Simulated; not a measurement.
Here is a calculation.

File input.yaml:

```yaml
crystal:
  lattice:
    - [3.184, 0.0, 0.0]
    - [0.0, 3.184, 0.0]
    - [0.0, 0.0, 3.184]
  atoms:
    - { symbol: Ru, position: [0.5, 0.5, 0.5] }
    - { symbol: Nb, position: [0.0, 0.0, 0.0] }
hamiltonian:
  xc: pbesol
  pseudopotentials: { kind: paw }
kpoints:
  mp_grid: { grid: [8, 8, 8] }
scf:
  occupations: { method: fermi_dirac, width: 0.05 }
phonons:
  method: dfpt
  qmesh: [2, 2, 2]
  temperatures: { t_max: 1000, t_step: 100 }
  qpath:
    path:
      - [[0.0, 0.0, 0.0], [0.0, 0.5, 0.0], [0.5, 0.5, 0.0], [0.0, 0.0, 0.0], [0.5, 0.5, 0.5], [0.0, 0.5, 0.0]]
      - [[0.5, 0.5, 0.0], [0.5, 0.5, 0.5]]
    npoints: 8
```

Potentials or basis: built-in PAW.

Run with:

```bash
$ dft run input.yaml --threads 2 --pin off --max-ram 5632MiB --backend cpu --events-out ev --progress --plain --runs-dir out
```

Predict the highest phonon frequency.

190 cm⁻¹.

What does it give for the most unstable mode?

121i cm⁻¹.

Estimate the band gap on the k mesh.

none (metal or under the smearing width).

Phonon frequencies in cm⁻¹ (negative: imaginary):
```tsv
q point	frequencies
(0.000, 0.000, 0.000)	0 0 0 95 95 95
(0.000, 0.000, -0.500)	-87 -87 61 120 120 146
(0.000, -0.500, -0.500)	-121 -121 -99 117 190 190
(-0.500, -0.500, -0.500)	46 46 46 150 150 150
```

Caveat: some modes are imaginary; the q mesh is small, so phonon branches between its points and thermal values are rough; some levels weren't fully converged.

The PBEsol phonon run behind this took 63 s on 2 threads of Arm Neoverse N1, with a peak memory of 0.55 GiB. The host was shared, so the time is rough. The program was a development build.
